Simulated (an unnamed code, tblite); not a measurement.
# ZnCl2 with GFN1-xTB from a Python script

These are simulated results from tblite 0.8.0, not measurements. The cell began as a measured structure and was relaxed with r2SCAN+rVV10 in plane waves (unnamed code). All runs are without spin polarisation.

Space group P4_2/nmc (No. 137), tetragonal; a = 3.657 Å, c = 10.575 Å in the conventional setting, 23.58 Å³ an atom. Zn is surrounded by 4 Cl at 2.27 Å; Cl is surrounded by 2 Zn at 2.27 Å.

tblite solves periodic systems at the zone centre alone, so the script builds a cluster of 3×3×1 conventional cells (54 atoms), which folds in a coarse mesh of k points.

Input script:

```python
import json
from ase import Atoms
from ase.build import make_supercell
from ase.units import Bohr, GPa, Hartree
from tblite.interface import Calculator

atoms = Atoms(['Zn', 'Zn', 'Cl', 'Cl', 'Cl', 'Cl'],
              cell=[[3.65743953, 0.0, 0.0], [0.0, 3.65743953, 0.0], [0.0, 0.0, 10.5752968]],
              scaled_positions=[[0.0, 0.0, 0.0], [0.5, 0.5, 0.5], [0.0, 0.5, 0.127685116], [0.0, 0.5, 0.627685116], [0.5, 0.0, 0.372314884], [0.5, 0.0, 0.872314884]],
              pbc=True)
cluster = make_supercell(atoms, [[3, 0, 0], [0, 3, 0], [0, 0, 1]])
calc = Calculator('GFN1-xTB', cluster.numbers, cluster.positions / Bohr, lattice=cluster.cell[:] / Bohr, periodic=cluster.pbc)
calc.set('temperature', 0.02 / Hartree)
calc.set('max-iter', 150)
res = calc.singlepoint()
levels = res.get('orbital-energies') * Hartree
nv = round(res.get('orbital-occupations').sum() / 2)
cells = len(cluster) // len(atoms)
out = {'energy_per_cell': res.get('energy') * Hartree / cells, 'homo': levels[nv - 1], 'lumo': levels[nv],
       'stress': (-res.get('virial') * Hartree / cluster.get_volume() / GPa).tolist(), 'charges': res.get('charges')[:len(atoms)].tolist(), 'electrons': 2 * nv / cells}
json.dump(out, open('results.json', 'w'))
for key, value in out.items():
    print(key, value)
```

Command: `python run.py`.

Output:

```
------------------------------------------------------------
  cycle        total energy    energy error   density error
------------------------------------------------------------
      1     -169.3198979364  -1.6914736E+02   6.0231164E-01
      2     -169.7588979075  -4.3899997E-01   3.2053946E-01
      3     -169.7716791210  -1.2781214E-02   7.6453604E-02
      4     -169.7005465720   7.1132549E-02   1.0937915E-01
      5     -169.8225773550  -1.2203078E-01   8.1274962E-03
      6     -169.8230906425  -5.1328755E-04   3.6408017E-03
      7     -169.8232177787  -1.2713623E-04   2.6232958E-04
      8     -169.8232184736  -6.9482155E-07   7.3061269E-06
------------------------------------------------------------

energy_per_cell -513.4583504205218
homo -13.602538699225287
lumo -9.356744403978198
stress [[0.8294505918539504, 4.931751189896124e-06, 1.6552588684956878e-06], [4.9317511899756e-06, 0.829502355708037, 4.251279040168351e-06], [1.6552588685212668e-06, 4.2512790403828755e-06, -2.6408053226038026]]
charges [0.5397734403013065, 0.5397720832524452, -0.2698883489715261, -0.26988585575258656, -0.2698860718197504, -0.26987926000732954]
electrons 32.0
```

The cycle table is in hartree for the whole cluster, and the lines after it are in eV (the energy for one cell). The printed stress is in GPa and positive in compression, and the pressure is its mean diagonal.

GFN1-xTB gives a gap of 4.25 eV. On the same cell, plane-wave PBE (unnamed code, 8×8×4 k points and the special points) gives a gap of 3.87 eV and r2SCAN a gap of 4.48 eV; on shared hosts these took about 15 and 39 core-seconds on the 6-atom cell. Semilocal gaps usually lie below measured ones. xTB was fitted to molecules, so gaps, charges and pressures of solids can be far off, and the gap also depends on the size of the cluster.

The same script was run on cells scaled at fixed shape and fractional coordinates:

```tsv
volume (Å³/atom)	energy (meV/atom)	pressure (GPa, positive in compression)	gap (eV)
20.75	41.1	5.75	4.85
22.16	7.3	2.14	4.54
23.58	0.0	-0.33	4.25
24.99	10.9	-2.04	3.98
26.41	34.5	-3.24	3.73
```

A Birch-Murnaghan fit puts the minimum at 23.36 Å³/atom, 0.9 % below the given cell, with a bulk modulus of 35.8 GPa at fixed shape.

xTB was fitted mostly to molecules, and a small cluster samples few k points, so gaps, pressures and kinks along a curve can be far from a solid's.
